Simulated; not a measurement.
This Zr3O structure is the end of a relaxation. The cell was found from a structure generator's guess, not taken from experiment.

Computed with DFT PBE, scalar-relativistic, plane waves, PAW. Cutoff 420 eV, Γ-centred mesh, Gaussian smearing, no spin polarisation.

```
Zr O
1.0
     3.26982    0.00000    0.00000
     0.00000    3.26982    0.00000
     0.00000    0.00000    8.34035
Zr O
3 1
Direct
  0.50000 0.50000 0.50000
  0.00000 0.00000 0.76602
  0.00000 0.00000 0.23398
  0.00000 0.00000 0.00000
```

Formation energies are uncorrected and refer to the elements' standard structures at the same level (O₂ as a molecule).

Problem. Find its symmetry and describe it.

Solution. P4/mmm (No. 123). Conventional cell: a = 3.270 Å, c = 8.340 Å. Zr on a site of symmetry 4/mmm is surrounded by 12 Zr at 3.20–3.27 Å; around Zr on a site of symmetry 4mm lie 1 O at 1.95 Å and 8 Zr at 3.20–3.27 Å; O has 2 Zr at 1.95 Å.

Problem. What is its formation energy per atom?

Solution. −0.94 eV/atom.

Problem. Is it a metal?

Solution. Yes, bands cross the Fermi level on the 14×14×6 mesh.

The last run used a 14×14×6 mesh (in the run's order of axes) for its 4-atom cell and Gaussian smearing of 0.10 eV. A structure relaxed within its symmetry needn't be a true minimum. Another cell of Zr3O relaxed alike, in P6_322 (a cell as deposited in COD), lies 0.45 eV/atom lower, so this cell isn't the stable form at this level.

Wall times, where recorded: PBE single point (2 runs, 4 atoms), 3.1 to 10 s each; PBE cell relaxation (3 runs, 4 to 8 atoms), 73 s to 4.5 min each. They ran on one thread of Arm Neoverse V2. Launch command: `dft run input.yaml --threads 1 --pin off --max-ram 2560MiB --backend cpu --events-out ev --progress --plain --runs-dir out`. Each time covers all that its run computed. The hosts were shared, so the times are rough. The program was a development build.
